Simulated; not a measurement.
Set up this calculation, as the native input.

* Task: band structure
* Functional: RPBE
* Potentials or basis: built-in PAW
* Cutoff: 420 eV (not typed: the program's choice for these potentials)
* k mesh: 9 × 9 × 9
* Occupations: fermi-dirac, width 0.05 eV
* Spin: no spin polarisation
* Path: [["G", "X", "W", "K", "G", "L", "U", "W", "L", "K"], ["U", "X"]]
* Points for each segment of the path: 14

ZrS:

```
CELL_PARAMETERS angstrom
0.00000 2.62500 2.62500
2.62500 0.00000 2.62500
2.62500 2.62500 0.00000
ATOMIC_POSITIONS crystal
Zr 0.00000 0.00000 0.00000
S 0.50000 0.50000 0.50000
```

The input as run:

input.yaml

```yaml
crystal:
  lattice:
    - [0.0, 2.625, 2.625]
    - [2.625, 0.0, 2.625]
    - [2.625, 2.625, 0.0]
  atoms:
    - { symbol: Zr, position: [0.0, 0.0, 0.0] }
    - { symbol: S, position: [0.5, 0.5, 0.5] }
hamiltonian:
  xc: rpbe
  pseudopotentials: { kind: paw }
kpoints:
  mp_grid: { grid: [9, 9, 9] }
  band_path:
    path:
      - [[0.0, 0.0, 0.0], [0.5, 0.0, 0.5], [0.5, 0.25, 0.75], [0.375, 0.375, 0.75], [0.0, 0.0, 0.0], [0.5, 0.5, 0.5], [0.625, 0.25, 0.625], [0.5, 0.25, 0.75], [0.5, 0.5, 0.5], [0.375, 0.375, 0.75]]
      - [[0.625, 0.25, 0.625], [0.5, 0.0, 0.5]]
    npoints: 14
scf:
  occupations: { method: fermi_dirac, width: 0.05 }
  n_extra_bands: 6
output:
  forces: true
  stress: true
  eigenvalues: true
  fatbands: false
  write_density: true
  write_potential: true
  elf: true
  volumetric_format: npy
```

Potentials or basis: built-in PAW.

Command:

```bash
$ dft run input.yaml --threads 2 --pin off --max-ram 5632MiB --backend cpu --events-out ev --progress --plain --runs-dir out
```

It gave:

```yaml
Pressure: 0.8 GPa
Band_gap_on_the_k_mesh: none (metal or under the smearing width)
```

Caveat: the PAW data sets come from PBE, with cores solved anew for the run's functional, which leaves a small shift of forces and pressure.

Run time: 1.6 s on 2 threads of Arm Neoverse V1 (shared host), peak memory 0.32 GiB.
